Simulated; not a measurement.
What does this script print? It uses an electronic-structure code through its Python package.

Script `convert_mgte.py`:
```python
"""Chain to YAML and back, for MgTe."""

from pathlib import Path

import dft as az

xtal = (
    az.Lattice.of((0.0, 2.972395, 2.972395), (2.972395, 0.0, 2.972395), (2.972395, 2.972395, 0.0))
    .atom("Mg", (0.0, 0.0, 0.0))
    .atom("Te", (0.5, 0.5, 0.5))
)

setup = (
    xtal.calculation()
    .functional(az.Functional.LDA)
    .basis(17 * az.Ha)
    .kpoints(6, 6, 6)  # sampling of the Brillouin zone
    .occupations("Methfessel-Paxton")
    .phonons("fd", supercell=2, temperatures=(0, 800, 100))
)
Path("written.yaml").write_text(setup.to_yaml())
back = az.Calculation.from_yaml("written.yaml")
print(back.to_python())
print("same input:", back.to_yaml() == setup.to_yaml())
```

Output of `python convert_mgte.py`:
```text
(
    az.Lattice.of(((0.0, 2.972395, 2.972395), (2.972395, 0.0, 2.972395), (2.972395, 2.972395, 0.0)))
    .atom("Mg", (0.0, 0.0, 0.0))
    .atom("Te", (0.5, 0.5, 0.5))
    .calculation()
    .basis(cutoff=462.593566181796)
    .kpoints(6, 6, 6)
    .functional("lda")
    .occupations(method="methfessel_paxton")
    .phonons(method="fd", supercell=(2, 2, 2), temperatures=(0.0, 800.0, 100.0))
)

same input: True
```

`written.yaml`, as written:
```yaml
crystal:
  lattice:
    - [0.0, 2.972395, 2.972395]
    - [2.972395, 0.0, 2.972395]
    - [2.972395, 2.972395, 0.0]
  atoms:
    - { symbol: Mg, position: [0.0, 0.0, 0.0] }
    - { symbol: Te, position: [0.5, 0.5, 0.5] }
basis:
  ecutwfc: 462.593566181796
kpoints:
  mp_grid:
    grid: [6, 6, 6]
hamiltonian:
  xc: lda
scf:
  occupations:
    method: methfessel_paxton
phonons:
  method: fd
  supercell: [2, 2, 2]
  temperatures:
    t_min: 0.0
    t_max: 800.0
    t_step: 100.0
```

The input is only written out: it wasn't run, and its settings aren't tested. The structure comes from a database and needn't be a stable phase.

Time and hardware: the run behind this (2 atoms in its input) needed 0.5 s of wall time on one thread of Arm Neoverse V1. The host was shared, and the program was a development build.
